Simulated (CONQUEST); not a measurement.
# AlAs under changes of volume

One of the cells (22.675 Å³/atom); the others are scaled copies at fixed shape and fractional positions:

```
As Al
1.0
     4.00279    0.00000    0.00000
     0.00000    4.00279    0.00000
     0.00000    0.00000    5.66080
As Al
2 2
Cartesian
  0.0000 2.0014 1.4152
  2.0014 0.0000 4.2456
  0.0000 0.0000 0.0000
  2.0014 2.0014 2.8304
```

- Program: CONQUEST 1.3
- Functional: PBE
- Potentials or basis: PseudoDojo NC PBE, DZ, grid of 40 × 40 × 60 points
- k mesh: 7 × 7 × 5
- Occupations: fermi-dirac, width 0.05 eV
- Spin: no spin polarisation

| volume (Å³/atom) | energy over the lowest point (meV/atom) | pressure (GPa) | gap on the mesh (eV) |
| --- | --- | --- | --- |
| 21.314 | ? | ? | ? |
| 21.768 | 58.65 | 8.5 | 1.69 |
| 22.221 | 37.23 | 6.6 | 1.72 |
| 22.675 | 21.80 | 4.6 | 1.76 |
| 23.128 | 10.69 | 3.3 | 1.71 |
| 23.582 | 3.30 | 1.9 | 1.56 |
| 24.035 | 0.00 | 0.4 | 1.41 |

Question: What does the run at 21.314 Å³/atom give?

Answer: Energy over the lowest point 86.12 meV/atom; pressure 10.8 GPa; gap on the mesh 1.65 eV.

Worked out: A Birch-Murnaghan fit of order 3 (a polynomial in V^(-2/3)) to the other rows has its minimum at 24.36 Å³/atom, just outside them, with B0 = V·E''(V) = 50 GPa and B' = 7.4. It gives 86.07 meV/atom at 21.314 Å³/atom, against the run's 86.12, and -dE/dV = 10.9 GPa, against 10.8. A parabola through the other rows of the gap, of slope 8.1 eV per unit of ln V there, extrapolates to 1.54 eV, against the run's 1.65.

Energies are extrapolated to zero smearing.

Caveats: the atomic basis is small; an odd mesh through Γ misses points on the zone boundary, where band edges often lie; the basis of atomic orbitals isn't converged, which shifts pressures, moduli and gaps; the run breaks the cell's symmetry a little. Spin-orbit coupling on As is left out.

Run times: 7 timed runs behind this (PBE equation of state) took 15 to 18 s of wall time each (median 17 s), on one thread of AMD EPYC 9R45 (Zen 5). Launch command: `Conquest`. The hosts were shared, so the times are rough.
